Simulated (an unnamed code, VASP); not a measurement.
## Two plane-wave programs on Cr

INCAR

```
  ALGO = Normal
  EDIFF = 1E-7
  ENCUT = 520
  GGA = PE
  ISIF = 2
  ISMEAR = 0
  LASPH = T
  LCHARG = T
  LELF = T
  LREAL = F
  LVHAR = T
  LWAVE = F
  NBANDS = 12
  NELM = 80
  PREC = Accurate
  SIGMA = 0.05
```

File KPOINTS:

```
k-points
0
Gamma
  22 22 22
```

Contents of POSCAR:

```
Cr
1.0
   -1.4145522798      1.4145522798      1.4145522798
    1.4145522798     -1.4145522798      1.4145522798
    1.4145522798      1.4145522798     -1.4145522798
Cr
1
Direct
    0.0000000000      0.0000000000      0.0000000000
```

Input for the unnamed code:

```yaml
crystal:
  lattice:
    - [-1.4145522798, 1.4145522798, 1.4145522798]
    - [1.4145522798, -1.4145522798, 1.4145522798]
    - [1.4145522798, 1.4145522798, -1.4145522798]
  atoms:
    - { symbol: Cr, position: [0.0, 0.0, 0.0] }
basis:
  ecutwfc: 420
  ecutrho_ratio: 4
kpoints:
  mp_grid: { grid: [22, 22, 22] }
hamiltonian:
  xc: pbe
scf:
  occupations: { method: gaussian, width: 0.05 }
output:
  forces: true
  stress: true
  eigenvalues: true
```

Alike in both runs: task single point; functional PBE; k mesh 22 × 22 × 22; occupations gaussian, width 0.05 eV; no spin polarisation.

```csv
,VASP,unnamed code
version,VASP 6.6.1,unnamed code
potentials or method,"VASP PAW PBE potentials, release 64 (Cr_pv)","scalar-relativistic, plane waves, PAW"
plane-wave cutoff (eV),520,420
valence electrons in the cell,12,14
```

VASP gave:

```
gap on the k mesh at the Fermi level (eV) : none
pressure (GPa)                            : 4.9
```

Problem. Which values does the unnamed code return?

Solution. gap on the k mesh at the Fermi level (eV): none; pressure (GPa): 5.5.

A gap of «none» marks a metal or a gap that the smearing closes. The two sets of potentials don't hold the same shells in valence.

Caveats: the run has no spin polarisation. Spin polarisation is off, so any magnetic state and its effect on volume and gap are missing.

Cost of the runs:

- unnamed code: 2.1 s of wall time on 1 thread of an Arm Neoverse V2, started by `dft run input.yaml --threads 1 --pin off --max-ram 2560MiB --backend cpu --events-out ev --progress --plain --runs-dir out`.

Each time is that of a single run on a host shared with other jobs, which can slow it. A time includes anything else that the run computed. The unnamed code was a development build. These times show the scale of the cost.
